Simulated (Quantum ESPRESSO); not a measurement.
# CaH2O2 (Portlandite) (P-3m1) in Quantum ESPRESSO: notebook

The runs below take CaH2O2 (Portlandite) through dielectric tensor, with BLYP, AM05, LDA.

Program: Quantum ESPRESSO 7.5. These are calculated values, not measurements. Logs are shortened: lines on timing, memory, paths and dates and some standing lists are left out, and cuts for length are marked.

## 1. The crystal as given

It takes space group P-3m1 (No. 164, trigonal). Conventional cell: a = 3.589 Å, b = 3.589 Å, c = 4.911 Å, α = 90.00°, β = 90.00°, γ = 120.00°. Ca (site symmetry -3m) has 6 O at 2.37 Å as nearest neighbours. Around O (site symmetry 3m) lie 1 H at 0.95 Å. H (site symmetry 3m) is surrounded by 1 O at 0.95 Å.

## 2. Dielectric tensor, BLYP

Input file pw.in:

```
&CONTROL
  calculation = 'scf'
  prefix = 'pwscf'
  outdir = './tmp'
  pseudo_dir = './pseudo'
  tprnfor = .true.
  tstress = .true.
  disk_io = 'low'
/
&SYSTEM
  ibrav = 0
  celldm(1) = 8
  nat = 5
  ntyp = 3
  ecutwfc = 45
  ecutrho = 360
  nbnd = 19
  input_dft = 'blyp'
  occupations = 'smearing'
  smearing = 'fd'
  degauss = 0.00367493
/
&ELECTRONS
  conv_thr = 1d-09
  electron_maxstep = 120
  mixing_beta = 0.5
/
ATOMIC_SPECIES
Ca    40.0780 ca_pbe_v1.uspp.F.UPF
O     15.9990 o_pbe_v1.2.uspp.F.UPF
H      1.0080 h_pbe_v1.4.uspp.F.UPF
CELL_PARAMETERS alat
  0.8477783826602   0.0000000000000   0.0000000000000
 -0.4238891913301   0.7341976161672   0.0000000000000
  0.0000000000000   0.0000000000000   1.1600556247546
ATOMIC_POSITIONS crystal
Ca     0.0000000000    0.0000000000    0.0000000000
O      0.6666666667    0.3333333333    0.2341000000
O      0.3333333333    0.6666666667    0.7659000000
H      0.6666666667    0.3333333333    0.4285000000
H      0.3333333333    0.6666666667    0.5715000000
K_POINTS automatic
6 6 4 0 0 1
```

Input file scf2.in:

```
&CONTROL
  calculation = 'scf'
  prefix = 'pwscf'
  outdir = './tmp'
  pseudo_dir = './pseudo'
  tprnfor = .true.
  tstress = .true.
  disk_io = 'low'
/
&SYSTEM
  ibrav = 0
  celldm(1) = 8
  nat = 5
  ntyp = 3
  ecutwfc = 45
  ecutrho = 360
  nbnd = 19
  input_dft = 'blyp'
  occupations = 'fixed'
/
&ELECTRONS
  conv_thr = 1d-13
  electron_maxstep = 120
  mixing_beta = 0.5
  startingpot = 'file'
  startingwfc = 'file'
/
ATOMIC_SPECIES
Ca    40.0780 ca_pbe_v1.uspp.F.UPF
O     15.9990 o_pbe_v1.2.uspp.F.UPF
H      1.0080 h_pbe_v1.4.uspp.F.UPF
CELL_PARAMETERS alat
  0.8477783826602   0.0000000000000   0.0000000000000
 -0.4238891913301   0.7341976161672   0.0000000000000
  0.0000000000000   0.0000000000000   1.1600556247546
ATOMIC_POSITIONS crystal
Ca     0.0000000000    0.0000000000    0.0000000000
O      0.6666666667    0.3333333333    0.2341000000
O      0.3333333333    0.6666666667    0.7659000000
H      0.6666666667    0.3333333333    0.4285000000
H      0.3333333333    0.6666666667    0.5715000000
K_POINTS automatic
6 6 4 0 0 1
```

Input file ph.in:

```
dielectric of CaH2O2
&INPUTPH
  prefix = 'pwscf'
  outdir = './tmp'
  tr2_ph = 1d-18
  fildyn = 'dyn'
  niter_ph = 90
  alpha_mix(1) = 0.7
  epsil = .true.
  trans = .false.
  zeu = .true.
/
0.0000000000 0.0000000000 0.0000000000
```

Potentials or basis: GBRV 1.5 PBE.

Run with:

```sh
$ OMP_NUM_THREADS=1 pw.x -in pw.in > pw.out
$ OMP_NUM_THREADS=1 pw.x -in scf2.in > scf2.out
$ OMP_NUM_THREADS=1 ph.x -in ph.in > ph.out
```

pw.out:

```text
This program is part of the open-source Quantum ESPRESSO suite
     for quantum simulation of materials; please cite
         "P. Giannozzi et al., J. Phys.:Condens. Matter 21 395502 (2009);
         "P. Giannozzi et al., J. Phys.:Condens. Matter 29 465901 (2017);
         "P. Giannozzi et al., J. Chem. Phys. 152 154105 (2020);
     in publications or presentations arising from this work. More details at

     IMPORTANT: XC functional enforced from input :
     Exchange-correlation= BLYP
                           (   1   3   1   3   0   0   0)
     Any further DFT definition will be discarded
     Please, verify this is what you really want

     Message from routine setup:
     using ibrav=0 with symmetry is DISCOURAGED, use correct ibrav instead

     G-vector sticks info
     --------------------
     sticks:   dense  smooth     PW     G-vecs:    dense   smooth      PW
     Sum        1147     583    163                42603    15033    2499

     Using Slab Decomposition

     bravais-lattice index     =            0
     lattice parameter (alat)  =       8.0000  a.u.
     unit-cell volume          =     369.6954 (a.u.)^3
     number of atoms/cell      =            5
     number of atomic types    =            3
     number of electrons       =        24.00
     number of Kohn-Sham states=           19
     kinetic-energy cutoff     =      45.0000  Ry
     charge density cutoff     =     360.0000  Ry
     scf convergence threshold =      1.0E-09
     mixing beta               =       0.5000
     number of iterations used =            8  plain     mixing
     Exchange-correlation= BLYP
                           (   1   3   1   3   0   0   0)

     celldm(1)=   8.000000  celldm(2)=   0.000000  celldm(3)=   0.000000
     celldm(4)=   0.000000  celldm(5)=   0.000000  celldm(6)=   0.000000

     crystal axes: (cart. coord. in units of alat)
               a(1) = (   0.847778   0.000000   0.000000 )
               a(2) = (  -0.423889   0.734198   0.000000 )
               a(3) = (   0.000000   0.000000   1.160056 )

     reciprocal axes: (cart. coord. in units 2 pi/alat)
               b(1) = (  1.179554  0.681016 -0.000000 )
               b(2) = (  0.000000  1.362031  0.000000 )
               b(3) = (  0.000000 -0.000000  0.862028 )

     PseudoPot. # 1 for Ca read from file:
     ca_pbe_v1.uspp.F.UPF
     Pseudo is Ultrasoft + core correction, Zval = 10.0
     Generated by new atomic code, or converted to UPF format
     Using radial grid of  845 points,  6 beta functions with:
                l(1) =   0
                l(2) =   0
                l(3) =   1
                l(4) =   1
                l(5) =   2
                l(6) =   2
     Q(r) pseudized with  8 coefficients,  rinner =    1.500   1.500   1.500
                                                       1.500   1.500

     PseudoPot. # 2 for O  read from file:
     o_pbe_v1.2.uspp.F.UPF
     Pseudo is Ultrasoft + core correction, Zval =  6.0
     Generated by new atomic code, or converted to UPF format
     Using radial grid of  737 points,  5 beta functions with:
                l(1) =   0
[... 29 lines left out ...]
         4        H      tau(   4) = (   0.4238892   0.2447325   0.4970838  )
         5        H      tau(   5) = (  -0.0000000   0.4894651   0.6629718  )

     number of k points=    20  Fermi-Dirac smearing, width (Ry)=  0.0037
                       cart. coord. in units 2pi/alat
        k(    1) = (   0.0000000   0.0000000   0.1077535), wk =   0.0277778
        k(    2) = (   0.0000000   0.0000000   0.3232604), wk =   0.0277778
        k(    3) = (   0.0000000   0.2270052   0.1077535), wk =   0.0833333
        k(    4) = (   0.0000000   0.2270052   0.3232604), wk =   0.0833333
        k(    5) = (   0.0000000   0.4540104   0.1077535), wk =   0.0833333
        k(    6) = (   0.0000000   0.4540104   0.3232604), wk =   0.0833333
[... 12 lines left out ...]
        k(   19) = (  -0.1965923   0.5675130  -0.1077535), wk =   0.1666667
        k(   20) = (  -0.1965923   0.5675130  -0.3232604), wk =   0.1666667

     Dense  grid:    42603 G-vectors     FFT dimensions: (  45,  45,  60)

     Smooth grid:    15033 G-vectors     FFT dimensions: (  30,  30,  40)

     Check: negative core charge=   -0.000002

     Initial potential from superposition of free atoms

     starting charge      23.9945, renormalised to      24.0000
     Starting wfcs are   20 randomized atomic wfcs

     Self-consistent Calculation

     iteration #  1     ecut=    45.00 Ry     beta= 0.50
     Davidson diagonalization with overlap
     ethr =  1.00E-02,  avg # of iterations =  4.2

     total energy              =    -141.70901799 Ry
     estimated scf accuracy    <       1.11146987 Ry
[... 50 lines left out ...]
     iteration #  9     ecut=    45.00 Ry     beta= 0.50
     Davidson diagonalization with overlap
     ethr =  5.49E-11,  avg # of iterations =  2.0

     End of self-consistent calculation

          k = 0.0000 0.0000 0.1078 (  1886 PWs)   bands (ev):

   -33.9816 -15.5168 -14.8818 -14.8818 -14.1282 -13.0747  -2.2692  -0.4251
     2.0539   2.0539   3.1064   3.1064   7.7031  10.6221  11.0429  11.0429
    11.9102  12.8457  12.8457
[... 27 lines left out ...]
   -33.9525 -15.6078 -15.2029 -14.9409 -13.6555 -13.2340  -1.4574  -1.3244
     2.0757   2.1888   2.3087   2.6977   9.8887  10.0301  11.4607  11.8504
    12.7391  13.2032  13.3743

          k = 0.0000-0.6810 0.1078 (  1900 PWs)   bands (ev):

   -33.9429 -15.7708 -15.0487 -14.9609 -13.7646 -13.1413  -1.3510  -1.1499
     1.3281   2.3103   2.3666   2.6217   9.3533  10.5893  11.0470  12.1890
    12.6720  13.2824  13.9036

          k = 0.0000-0.6810 0.3233 (  1888 PWs)   bands (ev):

   -33.9428 -15.7454 -15.0545 -14.9604 -13.8643 -13.0624  -1.5880  -1.1320
     1.7315   2.1934   2.2526   2.7983   9.8601  10.8047  11.3903  12.1628
    12.4555  13.2361  13.4860

          k = 0.1966 0.3405 0.1078 (  1871 PWs)   bands (ev):
[... 55 lines left out ...]
   -33.9525 -15.5826 -15.2224 -14.9408 -13.7557 -13.1314  -1.6914  -1.1416
     1.9840   2.1526   2.3796   2.8829   9.7466  10.2784  10.8839  11.8044
    13.1231  13.3923  13.5716

          k =-0.1966 0.5675-0.1078 (  1880 PWs)   bands (ev):

   -33.9429 -15.6556 -15.1843 -15.0315 -13.5948 -13.2181  -1.4535  -1.0610
     1.5159   2.1239   2.1956   2.8012   9.8214  10.3402  10.5599  12.1073
    12.8222  13.4623  14.1048

          k =-0.1966 0.5675-0.3233 (  1887 PWs)   bands (ev):

   -33.9428 -15.6312 -15.1931 -15.0340 -13.6708 -13.1602  -1.5322  -1.1675
     1.8324   2.1348   2.3095   2.6334  10.2970  10.8030  10.8921  11.8784
    12.9197  13.3880  13.4898

     the Fermi energy is     5.6619 ev

!    total energy              =    -142.07264403 Ry
     estimated scf accuracy    <          5.8E-10 Ry
     smearing contrib. (-TS)   =       0.00000000 Ry
     internal energy E=F+TS    =    -142.07264403 Ry

     The total energy is F=E-TS. E is the sum of the following terms:
     one-electron contribution =     -65.15099735 Ry
     hartree contribution      =      42.19636602 Ry
     xc contribution           =     -28.03152692 Ry
     ewald contribution        =     -91.08648579 Ry

     convergence has been achieved in   9 iterations

     Forces acting on atoms (cartesian axes, Ry/au):

     atom    1 type  1   force =     0.00000000    0.00000000    0.00000000
     atom    2 type  2   force =     0.00000000    0.00000000   -0.05241180
     atom    3 type  2   force =     0.00000000    0.00000000    0.05241180
     atom    4 type  3   force =     0.00000000    0.00000000    0.05637499
     atom    5 type  3   force =     0.00000000   -0.00000000   -0.05637499

     Total force =     0.108859     Total SCF correction =     0.000084

     Computing stress (Cartesian axis) and pressure

          total   stress  (Ry/bohr**3)                   (kbar)     P=       57.45
   0.00022311   0.00000000   0.00000000           32.82        0.00        0.00
  -0.00000000   0.00022311   0.00000000           -0.00       32.82        0.00
   0.00000000   0.00000000   0.00072536            0.00        0.00      106.70

=------------------------------------------------------------------------------=
   JOB DONE.
=------------------------------------------------------------------------------=
```

scf2.out:

```text
This program is part of the open-source Quantum ESPRESSO suite
     for quantum simulation of materials; please cite
         "P. Giannozzi et al., J. Phys.:Condens. Matter 21 395502 (2009);
         "P. Giannozzi et al., J. Phys.:Condens. Matter 29 465901 (2017);
         "P. Giannozzi et al., J. Chem. Phys. 152 154105 (2020);
[... 313 lines left out ...]
  -0.00000000   0.00022315  -0.00000000           -0.00       32.83       -0.00
  -0.00000000  -0.00000000   0.00072557           -0.00       -0.00      106.73

=------------------------------------------------------------------------------=
   JOB DONE.
=------------------------------------------------------------------------------=
```

Run time: 6.1 min. Hardware: 1 thread of Intel Xeon at 2.50GHz (Skylake/Cascade Lake), shared host; peak memory 0.2 GiB.

Results:

```yaml
Free_energy: -1932.9968 eV
Pressure: 5.7 GPa
Largest_force: 1.449 eV/Å
Electronic_dielectric_tensor_diagonal: 2.68, 2.68, 2.49
Born_charges_mean_of_the_diagonal: Ca +2.27; O -1.49; H +0.35 e
```

Forces on the atoms (eV/Å):
```
Ca   0.000  0.000  0.000
O    0.000  0.000 -1.348
O    0.000  0.000  1.348
H    0.000  0.000  1.449
H    0.000  0.000 -1.449
```

Stress tensor (GPa, compression positive):
```
 3.28  0.00  0.00
 0.00  3.28  0.00
 0.00  0.00 10.67
```

Electronic dielectric tensor:
```
2.68 0.00 0.00
0.00 2.68 0.00
0.00 0.00 2.49
```

Born effective charge tensors (e):
atom 1, Ca
```
2.40 0.00 0.00
0.00 2.40 0.00
0.00 0.00 2.01
```
atom 2, O
```
-1.59  0.00  0.00
 0.00 -1.59  0.00
 0.00  0.00 -1.28
```
atom 3, O
```
-1.59  0.00  0.00
 0.00 -1.59  0.00
 0.00  0.00 -1.28
```
atom 4, H
```
0.38 0.00 0.00
0.00 0.38 0.00
0.00 0.00 0.27
```
atom 5, H
```
0.38 0.00 0.00
0.00 0.38 0.00
0.00 0.00 0.27
```

Caveat: the potentials were made for another functional, which shifts forces and pressure; the cell is more than 3 GPa from zero pressure, which shifts response properties.

## 3. Dielectric tensor, AM05

Edit pw.in of step 2 so:

```diff
@@ -17,3 +17,3 @@
   nbnd = 19
-  input_dft = 'blyp'
+  input_dft = 'XC-000I-000I-120L-135L-000I-000I'
   occupations = 'smearing'
```

Edit scf2.in of step 2 so:

```diff
@@ -17,3 +17,3 @@
   nbnd = 19
-  input_dft = 'blyp'
+  input_dft = 'XC-000I-000I-120L-135L-000I-000I'
   occupations = 'fixed'
```

ph.in is that of step 2.

Potentials or basis: GBRV 1.5 PBE.

Run with:

```sh
$ OMP_NUM_THREADS=1 pw.x -in pw.in > pw.out
$ OMP_NUM_THREADS=1 pw.x -in scf2.in > scf2.out
$ OMP_NUM_THREADS=1 ph.x -in ph.in > ph.out
```

pw.out:

```text
This program is part of the open-source Quantum ESPRESSO suite
     for quantum simulation of materials; please cite
         "P. Giannozzi et al., J. Phys.:Condens. Matter 21 395502 (2009);
         "P. Giannozzi et al., J. Phys.:Condens. Matter 29 465901 (2017);
         "P. Giannozzi et al., J. Chem. Phys. 152 154105 (2020);
     in publications or presentations arising from this work. More details at

     IMPORTANT: XC functional enforced from input :
     Exchange-correlation= XC-000I-000I-120L-135L-000I-000I
                           (   0   0 120 135   0   0   0)
     Any further DFT definition will be discarded
     Please, verify this is what you really want

     Message from routine setup:
     using ibrav=0 with symmetry is DISCOURAGED, use correct ibrav instead

     G-vector sticks info
     --------------------
     sticks:   dense  smooth     PW     G-vecs:    dense   smooth      PW
     Sum        1147     583    163                42603    15033    2499

     Using Slab Decomposition

     bravais-lattice index     =            0
     lattice parameter (alat)  =       8.0000  a.u.
     unit-cell volume          =     369.6954 (a.u.)^3
     number of atoms/cell      =            5
     number of atomic types    =            3
     number of electrons       =        24.00
     number of Kohn-Sham states=           19
     kinetic-energy cutoff     =      45.0000  Ry
     charge density cutoff     =     360.0000  Ry
     scf convergence threshold =      1.0E-09
     mixing beta               =       0.5000
     number of iterations used =            8  plain     mixing
[... 215 lines left out ...]
     1.0808   2.0858   2.1536   2.4138   9.0945  10.3563  10.7665  12.0660
    12.5089  13.1437  13.7262

          k = 0.0000-0.6810 0.3233 (  1888 PWs)   bands (ev):

   -33.9864 -15.8925 -15.1408 -15.0465 -14.1149 -13.2570  -1.7997  -1.3358
     1.4987   1.9766   2.0301   2.5944   9.6227  10.5661  11.1649  12.0371
    12.2512  13.0944  13.2654

          k = 0.1966 0.3405 0.1078 (  1871 PWs)   bands (ev):
[... 55 lines left out ...]
   -33.9965 -15.7228 -15.3356 -15.0261 -13.9790 -13.3308  -1.9044  -1.3500
     1.7586   1.9339   2.1618   2.6810   9.4603  10.0516  10.7036  11.6594
    12.9744  13.0414  13.3869

          k =-0.1966 0.5675-0.1078 (  1880 PWs)   bands (ev):

   -33.9865 -15.8004 -15.2973 -15.1180 -13.8170 -13.4160  -1.6569  -1.2619
     1.2751   1.8979   1.9717   2.5982   9.5798  10.0922  10.2966  11.9712
    12.6696  13.3074  13.9234

          k =-0.1966 0.5675-0.3233 (  1887 PWs)   bands (ev):

   -33.9864 -15.7731 -15.3079 -15.1208 -13.8924 -13.3598  -1.7408  -1.3732
     1.6027   1.9137   2.0884   2.4252  10.0654  10.5504  10.6931  11.7214
    12.7290  13.1912  13.3147

     the Fermi energy is     5.4960 ev

!    total energy              =    -141.75665862 Ry
     estimated scf accuracy    <          6.4E-10 Ry
     smearing contrib. (-TS)   =       0.00000000 Ry
     internal energy E=F+TS    =    -141.75665862 Ry

     The total energy is F=E-TS. E is the sum of the following terms:
     one-electron contribution =     -64.86992156 Ry
     hartree contribution      =      41.80956944 Ry
     xc contribution           =     -27.60982071 Ry
     ewald contribution        =     -91.08648579 Ry

     convergence has been achieved in   9 iterations

     Forces acting on atoms (cartesian axes, Ry/au):

     atom    1 type  1   force =     0.00000000    0.00000000    0.00000000
     atom    2 type  2   force =    -0.00000000   -0.00000000   -0.06764729
     atom    3 type  2   force =    -0.00000000   -0.00000000    0.06764729
     atom    4 type  3   force =     0.00000000   -0.00000000    0.06451036
     atom    5 type  3   force =    -0.00000000    0.00000000   -0.06451036

     Total force =     0.132195     Total SCF correction =     0.000050

     Computing stress (Cartesian axis) and pressure

          total   stress  (Ry/bohr**3)                   (kbar)     P=       27.16
  -0.00002119   0.00000000   0.00000000           -3.12        0.00        0.00
  -0.00000000  -0.00002119   0.00000000           -0.00       -3.12        0.00
   0.00000000   0.00000000   0.00059622            0.00        0.00       87.71

=------------------------------------------------------------------------------=
   JOB DONE.
=------------------------------------------------------------------------------=
```

scf2.out:

```text
This program is part of the open-source Quantum ESPRESSO suite
     for quantum simulation of materials; please cite
         "P. Giannozzi et al., J. Phys.:Condens. Matter 21 395502 (2009);
         "P. Giannozzi et al., J. Phys.:Condens. Matter 29 465901 (2017);
         "P. Giannozzi et al., J. Chem. Phys. 152 154105 (2020);
[... 330 lines left out ...]
   0.00000000  -0.00002103  -0.00000000            0.00       -3.09       -0.00
   0.00000000   0.00000000   0.00059646            0.00        0.00       87.74

=------------------------------------------------------------------------------=
   JOB DONE.
=------------------------------------------------------------------------------=
```

Run time: 5.9 min. Hardware: 1 thread of Intel Xeon at 2.50GHz (Skylake/Cascade Lake), shared host; peak memory 0.2 GiB.

What came out:

```
Free energy                             : -1928.6976 eV
Pressure                                : 2.7 GPa
Largest force                           : 1.740 eV/Å
Electronic dielectric tensor (diagonal) : 2.75, 2.75, 2.52
Born charges (mean of the diagonal)     : Ca +2.28; O -1.51; H +0.36 e
```

Forces on the atoms (eV/Å):
```
Ca   0.000  0.000  0.000
O    0.000  0.000 -1.740
O    0.000  0.000  1.740
H    0.000  0.000  1.659
H    0.000  0.000 -1.659
```

Electronic dielectric tensor:
```
2.75 0.00 0.00
0.00 2.75 0.00
0.00 0.00 2.52
```

Born effective charge tensors (e):
atom 1, Ca
```
2.42 0.00 0.00
0.00 2.42 0.00
0.00 0.00 2.01
```
atom 2, O
```
-1.60  0.00  0.00
 0.00 -1.60  0.00
 0.00  0.00 -1.32
```
atom 3, O
```
-1.60  0.00  0.00
 0.00 -1.60  0.00
 0.00  0.00 -1.32
```
atom 4, H
```
0.39 0.00 0.00
0.00 0.39 0.00
0.00 0.00 0.31
```
atom 5, H
```
0.39 0.00 0.00
0.00 0.39 0.00
0.00 0.00 0.31
```

Caveat: the potentials were made for another functional, which shifts forces and pressure.

(Continued in part 2 of 2.)
